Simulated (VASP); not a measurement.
# ScAl (Pm-3m) in VASP: further runs, part 2 of 7

VASP 6.6.1. The steps go on from the part before.

**8. Equation of state, PBEsol, 18.57 Å³/atom**

File INCAR:

```
SYSTEM = ScAl
PREC = Accurate
ENCUT = 400
EDIFF = 1E-6
ISMEAR = 1
SIGMA = 0.2
LREAL = .FALSE.
LASPH = .TRUE.
NELM = 100
ALGO = Normal
ISIF = 2
LWAVE = .FALSE.
LCHARG = .FALSE.
GGA = PS
ADDGRID = .FALSE.
```

File KPOINTS:

```
Automatic mesh
0
G
  3 3 3
  0 0 0
```

File POSCAR:

```
ScAl
1.0
    3.3363027133      0.0000000000      0.0000000000
    0.0000000000      3.3363027133      0.0000000000
    0.0000000000      0.0000000000      3.3363027133
Sc Al
1 1
Direct
    0.5000000000      0.5000000000      0.5000000000
    0.0000000000      0.0000000000      0.0000000000
```

Command:

```bash
$ cat potpaw_PBE.64/Sc_sv/POTCAR potpaw_PBE.64/Al/POTCAR > POTCAR
$ mpirun -np 1 vasp_std > vasp.out
```

Wall time 2.4 s (1 thread of Intel Xeon Platinum 8488C (Sapphire Rapids), shared host); peak memory 0.13 GiB.

These settings aren't checked as converged: the numbers below hold their error.

Results:

| Item | Value |
| --- | --- |
| Free energy | -11.7550 eV |
| Pressure | -0.4 GPa |
| Band gap on the k mesh | 0.51 eV, indirect (least direct gap 1.14 eV) |

Caveat: the k mesh is coarse (spacing up to 0.63 Å⁻¹), so the values aren't converged; the PAW data sets were made with another functional, which shifts forces and pressure a little; an odd mesh through Γ misses points on the zone boundary, where band edges often lie.

**9. Equation of state, PBEsol, 19.72 Å³/atom**

INCAR is that of step 8.

KPOINTS is that of step 8.

File POSCAR:

```
ScAl
1.0
    3.4037209321      0.0000000000      0.0000000000
    0.0000000000      3.4037209321      0.0000000000
    0.0000000000      0.0000000000      3.4037209321
Sc Al
1 1
Direct
    0.5000000000      0.5000000000      0.5000000000
    0.0000000000      0.0000000000      0.0000000000
```

Potentials or basis: VASP PAW PBE potentials, release 64 (Sc_sv, Al).

Command:

```bash
$ cat potpaw_PBE.64/Sc_sv/POTCAR potpaw_PBE.64/Al/POTCAR > POTCAR
$ mpirun -np 1 vasp_std > vasp.out
```

It took 2.3 s on 1 thread of Intel Xeon Platinum 8488C (Sapphire Rapids), shared host; peak memory 0.13 GiB.

These settings aren't checked as converged: the numbers below hold their error.

What came out:

| Property | Result |
| --- | --- |
| Free energy | -11.7158 eV |
| Pressure | -4.9 GPa |
| Band gap on the k mesh | 0.34 eV, indirect (least direct gap 1.03 eV) |

Caveat: the k mesh is coarse (spacing up to 0.62 Å⁻¹), so the values aren't converged; the PAW data sets were made with another functional, which shifts forces and pressure a little; an odd mesh through Γ misses points on the zone boundary, where band edges often lie.

**10. Equation of state, PBEsol, 18.57 Å³/atom**

Edit INCAR of step 9 so:

```diff
@@ -2,3 +2,3 @@
 PREC = Accurate
-ENCUT = 400
+ENCUT = 250
 EDIFF = 1E-6
```

File KPOINTS:

```
Automatic mesh
0
G
  4 4 4
  0 0 0
```

File POSCAR:

```
ScAl
1.0
    3.3363027133      0.0000000000      0.0000000000
    0.0000000000      3.3363027133      0.0000000000
    0.0000000000      0.0000000000      3.3363027133
Sc Al
1 1
Direct
    0.5000000000      0.5000000000      0.5000000000
    0.0000000000      0.0000000000      0.0000000000
```

Command:

```bash
$ cat potpaw_PBE.64/Sc_sv/POTCAR potpaw_PBE.64/Al/POTCAR > POTCAR
$ mpirun -np 1 vasp_std > vasp.out
```

Wall time 2.7 s (1 thread of Intel Xeon Platinum 8488C (Sapphire Rapids), shared host); peak memory 0.11 GiB.

These settings aren't checked as converged: the numbers below hold their error.

What came out:

| Item | Value |
| --- | --- |
| Free energy | -11.6394 eV |
| Band gap on the k mesh | none (metal or under the smearing width) |

Caveat: the k mesh is coarse (spacing up to 0.47 Å⁻¹), so the values aren't converged; the cutoff is under 1.25 times the usual one of these potentials, so pressure, stress and relaxed cells hold a basis-set (Pulay) error; the PAW data sets were made with another functional, which shifts forces and pressure a little.

**11. Equation of state, PBEsol, 19.72 Å³/atom**

INCAR is that of step 10.

KPOINTS is that of step 10.

File POSCAR:

```
ScAl
1.0
    3.4037209321      0.0000000000      0.0000000000
    0.0000000000      3.4037209321      0.0000000000
    0.0000000000      0.0000000000      3.4037209321
Sc Al
1 1
Direct
    0.5000000000      0.5000000000      0.5000000000
    0.0000000000      0.0000000000      0.0000000000
```

Command:

```bash
$ cat potpaw_PBE.64/Sc_sv/POTCAR potpaw_PBE.64/Al/POTCAR > POTCAR
$ mpirun -np 1 vasp_std > vasp.out
```

Wall time 2.3 s (1 thread of Intel Xeon Platinum 8488C (Sapphire Rapids), shared host); peak memory 0.12 GiB.

The run converged, but some of its settings lie outside the range that counts as converged, so its numbers aren't taken as properties of the crystal.

What came out:

| Item | Value |
| --- | --- |
| Free energy | -11.6225 eV |
| Band gap on the k mesh | none (metal or under the smearing width) |

Caveat: the k mesh is coarse (spacing up to 0.46 Å⁻¹), so the values aren't converged; the cutoff is under 1.25 times the usual one of these potentials, so pressure, stress and relaxed cells hold a basis-set (Pulay) error; the PAW data sets were made with another functional, which shifts forces and pressure a little.

**12. Equation of state, PBEsol, 18.57 Å³/atom**

Edit INCAR of step 11 so:

```diff
@@ -2,3 +2,3 @@
 PREC = Accurate
-ENCUT = 250
+ENCUT = 450
 EDIFF = 1E-6
```

File KPOINTS:

```
Automatic mesh
0
G
  3 3 3
  0 0 0
```

File POSCAR:

```
ScAl
1.0
    3.3363027133      0.0000000000      0.0000000000
    0.0000000000      3.3363027133      0.0000000000
    0.0000000000      0.0000000000      3.3363027133
Sc Al
1 1
Direct
    0.5000000000      0.5000000000      0.5000000000
    0.0000000000      0.0000000000      0.0000000000
```

Potentials or basis: VASP PAW PBE potentials, release 64 (Sc_sv, Al).

Command:

```bash
$ cat potpaw_PBE.64/Sc_sv/POTCAR potpaw_PBE.64/Al/POTCAR > POTCAR
$ mpirun -np 1 vasp_std > vasp.out
```

Wall time 2.4 s (1 thread of Intel Xeon Platinum 8488C (Sapphire Rapids), shared host); peak memory 0.13 GiB.

These settings aren't checked as converged: the numbers below hold their error.

What came out:

```
Free energy            : -11.7551 eV
Pressure               : -0.3 GPa
Band gap on the k mesh : 0.51 eV, indirect (least direct gap 1.14 eV)
```

Caveat: the k mesh is coarse (spacing up to 0.63 Å⁻¹), so the values aren't converged; the PAW data sets were made with another functional, which shifts forces and pressure a little; an odd mesh through Γ misses points on the zone boundary, where band edges often lie.

**13. Equation of state, PBEsol, 19.72 Å³/atom**

INCAR is that of step 12.

KPOINTS is that of step 12.

File POSCAR:

```
ScAl
1.0
    3.4037209321      0.0000000000      0.0000000000
    0.0000000000      3.4037209321      0.0000000000
    0.0000000000      0.0000000000      3.4037209321
Sc Al
1 1
Direct
    0.5000000000      0.5000000000      0.5000000000
    0.0000000000      0.0000000000      0.0000000000
```

Command:

```bash
$ cat potpaw_PBE.64/Sc_sv/POTCAR potpaw_PBE.64/Al/POTCAR > POTCAR
$ mpirun -np 1 vasp_std > vasp.out
```

Wall time 2.2 s (1 thread of Intel Xeon Platinum 8488C (Sapphire Rapids), shared host); peak memory 0.13 GiB.

These settings aren't checked as converged: the numbers below hold their error.

Results:

* Free energy: -11.7158 eV
* Pressure: -4.9 GPa
* Band gap on the k mesh: 0.34 eV, indirect (least direct gap 1.03 eV)

Caveat: the k mesh is coarse (spacing up to 0.62 Å⁻¹), so the values aren't converged; the PAW data sets were made with another functional, which shifts forces and pressure a little; an odd mesh through Γ misses points on the zone boundary, where band edges often lie.

**14. Equation of state, PBEsol, 18.57 Å³/atom**

Edit INCAR of step 13 so:

```diff
@@ -2,3 +2,3 @@
 PREC = Accurate
-ENCUT = 450
+ENCUT = 300
 EDIFF = 1E-6
```

File KPOINTS:

```
Automatic mesh
0
G
  4 4 4
  0 0 0
```

File POSCAR:

```
ScAl
1.0
    3.3363027133      0.0000000000      0.0000000000
    0.0000000000      3.3363027133      0.0000000000
    0.0000000000      0.0000000000      3.3363027133
Sc Al
1 1
Direct
    0.5000000000      0.5000000000      0.5000000000
    0.0000000000      0.0000000000      0.0000000000
```

Command:

```bash
$ cat potpaw_PBE.64/Sc_sv/POTCAR potpaw_PBE.64/Al/POTCAR > POTCAR
$ mpirun -np 1 vasp_std > vasp.out
```

Run time: 2.9 s. Hardware: 1 thread of Intel Xeon Platinum 8488C (Sapphire Rapids), shared host; peak memory 0.12 GiB.

The run converged, but some of its settings lie outside the range that counts as converged, so its numbers aren't taken as properties of the crystal.

What came out:

* Free energy: -11.6430 eV
* Pressure: 0.6 GPa
* Band gap on the k mesh: none (metal or under the smearing width)

Caveat: the k mesh is coarse (spacing up to 0.47 Å⁻¹), so the values aren't converged; the PAW data sets were made with another functional, which shifts forces and pressure a little.

**15. Equation of state, PBEsol, 19.72 Å³/atom**

INCAR is that of step 14.

KPOINTS is that of step 14.

File POSCAR:

```
ScAl
1.0
    3.4037209321      0.0000000000      0.0000000000
    0.0000000000      3.4037209321      0.0000000000
    0.0000000000      0.0000000000      3.4037209321
Sc Al
1 1
Direct
    0.5000000000      0.5000000000      0.5000000000
    0.0000000000      0.0000000000      0.0000000000
```

Potentials or basis: VASP PAW PBE potentials, release 64 (Sc_sv, Al).

Command:

```bash
$ cat potpaw_PBE.64/Sc_sv/POTCAR potpaw_PBE.64/Al/POTCAR > POTCAR
$ mpirun -np 1 vasp_std > vasp.out
```

It took 2.6 s on 1 thread of Intel Xeon Platinum 8488C (Sapphire Rapids), shared host; peak memory 0.12 GiB.

The run converged, but some of its settings lie outside the range that counts as converged, so its numbers aren't taken as properties of the crystal.

Results:

```yaml
Free_energy: -11.6251 eV
Pressure: -3.8 GPa
Band_gap_on_the_k_mesh: none (metal or under the smearing width)
```

Caveat: the k mesh is coarse (spacing up to 0.46 Å⁻¹), so the values aren't converged; the PAW data sets were made with another functional, which shifts forces and pressure a little.

**16. Equation of state, PBEsol, 18.57 Å³/atom**

Edit INCAR of step 15 so:

```diff
@@ -2,3 +2,3 @@
 PREC = Accurate
-ENCUT = 300
+ENCUT = 550
 EDIFF = 1E-6
```

File KPOINTS:

```
Automatic mesh
0
G
  3 3 3
  0 0 0
```

File POSCAR:

```
ScAl
1.0
    3.3363027133      0.0000000000      0.0000000000
    0.0000000000      3.3363027133      0.0000000000
    0.0000000000      0.0000000000      3.3363027133
Sc Al
1 1
Direct
    0.5000000000      0.5000000000      0.5000000000
    0.0000000000      0.0000000000      0.0000000000
```

Command:

```bash
$ cat potpaw_PBE.64/Sc_sv/POTCAR potpaw_PBE.64/Al/POTCAR > POTCAR
$ mpirun -np 1 vasp_std > vasp.out
```

Run time: 2.9 s. Hardware: 1 thread of Intel Xeon Platinum 8488C (Sapphire Rapids), shared host; peak memory 0.15 GiB.

These settings aren't checked as converged: the numbers below hold their error.

What came out:

| Property | Result |
| --- | --- |
| Free energy | -11.7559 eV |
| Pressure | -0.3 GPa |
| Band gap on the k mesh | 0.51 eV, indirect (least direct gap 1.14 eV) |

Caveat: the k mesh is coarse (spacing up to 0.63 Å⁻¹), so the values aren't converged; the PAW data sets were made with another functional, which shifts forces and pressure a little; an odd mesh through Γ misses points on the zone boundary, where band edges often lie.

**17. Equation of state, PBEsol, 19.72 Å³/atom**

INCAR is that of step 16.

KPOINTS is that of step 16.

File POSCAR:

```
ScAl
1.0
    3.4037209321      0.0000000000      0.0000000000
    0.0000000000      3.4037209321      0.0000000000
    0.0000000000      0.0000000000      3.4037209321
Sc Al
1 1
Direct
    0.5000000000      0.5000000000      0.5000000000
    0.0000000000      0.0000000000      0.0000000000
```

Command:

```bash
$ cat potpaw_PBE.64/Sc_sv/POTCAR potpaw_PBE.64/Al/POTCAR > POTCAR
$ mpirun -np 1 vasp_std > vasp.out
```

Wall time 3 s (1 thread of Intel Xeon Platinum 8488C (Sapphire Rapids), shared host); peak memory 0.15 GiB.

These settings aren't checked as converged: the numbers below hold their error.

What came out:

| Property | Result |
| --- | --- |
| Free energy | -11.7167 eV |
| Pressure | -4.9 GPa |
| Band gap on the k mesh | 0.34 eV, indirect (least direct gap 1.03 eV) |

Caveat: the k mesh is coarse (spacing up to 0.62 Å⁻¹), so the values aren't converged; the PAW data sets were made with another functional, which shifts forces and pressure a little; an odd mesh through Γ misses points on the zone boundary, where band edges often lie.

**18. Equation of state, PBEsol, 18.57 Å³/atom**

Edit INCAR of step 17 so:

```diff
@@ -2,3 +2,3 @@
 PREC = Accurate
-ENCUT = 550
+ENCUT = 700
 EDIFF = 1E-6
```

KPOINTS is that of step 17.

File POSCAR:

```
ScAl
1.0
    3.3363027133      0.0000000000      0.0000000000
    0.0000000000      3.3363027133      0.0000000000
    0.0000000000      0.0000000000      3.3363027133
Sc Al
1 1
Direct
    0.5000000000      0.5000000000      0.5000000000
    0.0000000000      0.0000000000      0.0000000000
```

Potentials or basis: VASP PAW PBE potentials, release 64 (Sc_sv, Al).

Command:

```bash
$ cat potpaw_PBE.64/Sc_sv/POTCAR potpaw_PBE.64/Al/POTCAR > POTCAR
$ mpirun -np 1 vasp_std > vasp.out
```

It took 3.3 s on 1 thread of Intel Xeon Platinum 8488C (Sapphire Rapids), shared host; peak memory 0.16 GiB.

These settings aren't checked as converged: the numbers below hold their error.

Results:

| Property | Result |
| --- | --- |
| Free energy | -11.7563 eV |
| Pressure | -0.3 GPa |
| Band gap on the k mesh | 0.51 eV, indirect (least direct gap 1.14 eV) |

Caveat: the k mesh is coarse (spacing up to 0.63 Å⁻¹), so the values aren't converged; the PAW data sets were made with another functional, which shifts forces and pressure a little; an odd mesh through Γ misses points on the zone boundary, where band edges often lie.

**19. Equation of state, PBEsol, 19.72 Å³/atom**

INCAR is that of step 18.

KPOINTS is that of step 18.

File POSCAR:

```
ScAl
1.0
    3.4037209321      0.0000000000      0.0000000000
    0.0000000000      3.4037209321      0.0000000000
    0.0000000000      0.0000000000      3.4037209321
Sc Al
1 1
Direct
    0.5000000000      0.5000000000      0.5000000000
    0.0000000000      0.0000000000      0.0000000000
```

Command:

```bash
$ cat potpaw_PBE.64/Sc_sv/POTCAR potpaw_PBE.64/Al/POTCAR > POTCAR
$ mpirun -np 1 vasp_std > vasp.out
```

Run time: 3.5 s. Hardware: 1 thread of Intel Xeon Platinum 8488C (Sapphire Rapids), shared host; peak memory 0.16 GiB.

These settings aren't checked as converged: the numbers below hold their error.

What came out:

- Free energy: -11.7171 eV
- Pressure: -4.9 GPa
- Band gap on the k mesh: 0.34 eV, indirect (least direct gap 1.03 eV)

Caveat: the k mesh is coarse (spacing up to 0.62 Å⁻¹), so the values aren't converged; the PAW data sets were made with another functional, which shifts forces and pressure a little; an odd mesh through Γ misses points on the zone boundary, where band edges often lie.

**20. Equation of state, PBEsol, 18.57 Å³/atom**

Edit INCAR of step 19 so:

```diff
@@ -2,3 +2,3 @@
 PREC = Accurate
-ENCUT = 700
+ENCUT = 400
 EDIFF = 1E-6
```

File KPOINTS:

```
Automatic mesh
0
G
  4 4 4
  0 0 0
```

File POSCAR:

```
ScAl
1.0
    3.3363027133      0.0000000000      0.0000000000
    0.0000000000      3.3363027133      0.0000000000
    0.0000000000      0.0000000000      3.3363027133
Sc Al
1 1
Direct
    0.5000000000      0.5000000000      0.5000000000
    0.0000000000      0.0000000000      0.0000000000
```

Command:

```bash
$ cat potpaw_PBE.64/Sc_sv/POTCAR potpaw_PBE.64/Al/POTCAR > POTCAR
$ mpirun -np 1 vasp_std > vasp.out
```

Run time: 2.9 s. Hardware: 1 thread of Intel Xeon Platinum 8488C (Sapphire Rapids), shared host; peak memory 0.13 GiB.

These settings aren't checked as converged: the numbers below hold their error.

Results:

```yaml
Free_energy: -11.6466 eV
Pressure: 0.9 GPa
Band_gap_on_the_k_mesh: none (metal or under the smearing width)
```

Caveat: the k mesh is coarse (spacing up to 0.47 Å⁻¹), so the values aren't converged; the PAW data sets were made with another functional, which shifts forces and pressure a little.

**21. Equation of state, PBEsol, 19.72 Å³/atom**

INCAR is that of step 20.

KPOINTS is that of step 20.

File POSCAR:

```
ScAl
1.0
    3.4037209321      0.0000000000      0.0000000000
    0.0000000000      3.4037209321      0.0000000000
    0.0000000000      0.0000000000      3.4037209321
Sc Al
1 1
Direct
    0.5000000000      0.5000000000      0.5000000000
    0.0000000000      0.0000000000      0.0000000000
```

Potentials or basis: VASP PAW PBE potentials, release 64 (Sc_sv, Al).

Command:

```bash
$ cat potpaw_PBE.64/Sc_sv/POTCAR potpaw_PBE.64/Al/POTCAR > POTCAR
$ mpirun -np 1 vasp_std > vasp.out
```

Run time: 2.9 s. Hardware: 1 thread of Intel Xeon Platinum 8488C (Sapphire Rapids), shared host; peak memory 0.13 GiB.

These settings aren't checked as converged: the numbers below hold their error.

What came out:

| Item | Value |
| --- | --- |
| Free energy | -11.6289 eV |
| Pressure | -3.5 GPa |
| Band gap on the k mesh | none (metal or under the smearing width) |

Caveat: the k mesh is coarse (spacing up to 0.46 Å⁻¹), so the values aren't converged; the PAW data sets were made with another functional, which shifts forces and pressure a little.

**22. Equation of state, PBEsol, 18.57 Å³/atom**

Edit INCAR of step 21 so:

```diff
@@ -2,3 +2,3 @@
 PREC = Accurate
-ENCUT = 400
+ENCUT = 450
 EDIFF = 1E-6
```

KPOINTS is that of step 21.

File POSCAR:

```
ScAl
1.0
    3.3363027133      0.0000000000      0.0000000000
    0.0000000000      3.3363027133      0.0000000000
    0.0000000000      0.0000000000      3.3363027133
Sc Al
1 1
Direct
    0.5000000000      0.5000000000      0.5000000000
    0.0000000000      0.0000000000      0.0000000000
```

Command:

```bash
$ cat potpaw_PBE.64/Sc_sv/POTCAR potpaw_PBE.64/Al/POTCAR > POTCAR
$ mpirun -np 1 vasp_std > vasp.out
```

Run time: 3.2 s. Hardware: 1 thread of Intel Xeon Platinum 8488C (Sapphire Rapids), shared host; peak memory 0.13 GiB.

These settings aren't checked as converged: the numbers below hold their error.

Results:

```
Free energy            : -11.6467 eV
Pressure               : 0.9 GPa
Band gap on the k mesh : none (metal or under the smearing width)
```

Caveat: the k mesh is coarse (spacing up to 0.47 Å⁻¹), so the values aren't converged; the PAW data sets were made with another functional, which shifts forces and pressure a little.

**23. Equation of state, PBEsol, 19.72 Å³/atom**

INCAR is that of step 22.

KPOINTS is that of step 22.

File POSCAR:

```
ScAl
1.0
    3.4037209321      0.0000000000      0.0000000000
    0.0000000000      3.4037209321      0.0000000000
    0.0000000000      0.0000000000      3.4037209321
Sc Al
1 1
Direct
    0.5000000000      0.5000000000      0.5000000000
    0.0000000000      0.0000000000      0.0000000000
```

Command:

```bash
$ cat potpaw_PBE.64/Sc_sv/POTCAR potpaw_PBE.64/Al/POTCAR > POTCAR
$ mpirun -np 1 vasp_std > vasp.out
```

It took 3.1 s on 1 thread of Intel Xeon Platinum 8488C (Sapphire Rapids), shared host; peak memory 0.13 GiB.

The run converged, but some of its settings lie outside the range that counts as converged, so its numbers aren't taken as properties of the crystal.

Results:

```yaml
Free_energy: -11.6290 eV
Pressure: -3.5 GPa
Band_gap_on_the_k_mesh: none (metal or under the smearing width)
```

Caveat: the k mesh is coarse (spacing up to 0.46 Å⁻¹), so the values aren't converged; the PAW data sets were made with another functional, which shifts forces and pressure a little.

**24. Equation of state, PBEsol, 18.57 Å³/atom**

Edit INCAR of step 23 so:

```diff
@@ -2,3 +2,3 @@
 PREC = Accurate
-ENCUT = 450
+ENCUT = 550
 EDIFF = 1E-6
```

KPOINTS is that of step 23.

File POSCAR:

```
ScAl
1.0
    3.3363027133      0.0000000000      0.0000000000
    0.0000000000      3.3363027133      0.0000000000
    0.0000000000      0.0000000000      3.3363027133
Sc Al
1 1
Direct
    0.5000000000      0.5000000000      0.5000000000
    0.0000000000      0.0000000000      0.0000000000
```

Potentials or basis: VASP PAW PBE potentials, release 64 (Sc_sv, Al).

Command:

```bash
$ cat potpaw_PBE.64/Sc_sv/POTCAR potpaw_PBE.64/Al/POTCAR > POTCAR
$ mpirun -np 1 vasp_std > vasp.out
```

It took 4.7 s on 1 thread of Intel Xeon Platinum 8488C (Sapphire Rapids), shared host; peak memory 0.15 GiB.

The run converged, but some of its settings lie outside the range that counts as converged, so its numbers aren't taken as properties of the crystal.

What came out:

```yaml
Free_energy: -11.6476 eV
Pressure: 0.9 GPa
Band_gap_on_the_k_mesh: none (metal or under the smearing width)
```

Caveat: the k mesh is coarse (spacing up to 0.47 Å⁻¹), so the values aren't converged; the PAW data sets were made with another functional, which shifts forces and pressure a little.

**25. Equation of state, PBEsol, 19.72 Å³/atom**

INCAR is that of step 24.

KPOINTS is that of step 24.

File POSCAR:

```
ScAl
1.0
    3.4037209321      0.0000000000      0.0000000000
    0.0000000000      3.4037209321      0.0000000000
    0.0000000000      0.0000000000      3.4037209321
Sc Al
1 1
Direct
    0.5000000000      0.5000000000      0.5000000000
    0.0000000000      0.0000000000      0.0000000000
```

Command:

```bash
$ cat potpaw_PBE.64/Sc_sv/POTCAR potpaw_PBE.64/Al/POTCAR > POTCAR
$ mpirun -np 1 vasp_std > vasp.out
```

It took 4.2 s on 1 thread of Intel Xeon Platinum 8488C (Sapphire Rapids), shared host; peak memory 0.15 GiB.

These settings aren't checked as converged: the numbers below hold their error.

What came out:

```yaml
Free_energy: -11.6298 eV
Pressure: -3.5 GPa
Band_gap_on_the_k_mesh: none (metal or under the smearing width)
```

Caveat: the k mesh is coarse (spacing up to 0.46 Å⁻¹), so the values aren't converged; the PAW data sets were made with another functional, which shifts forces and pressure a little.

(Continued in part 3 of 7.)
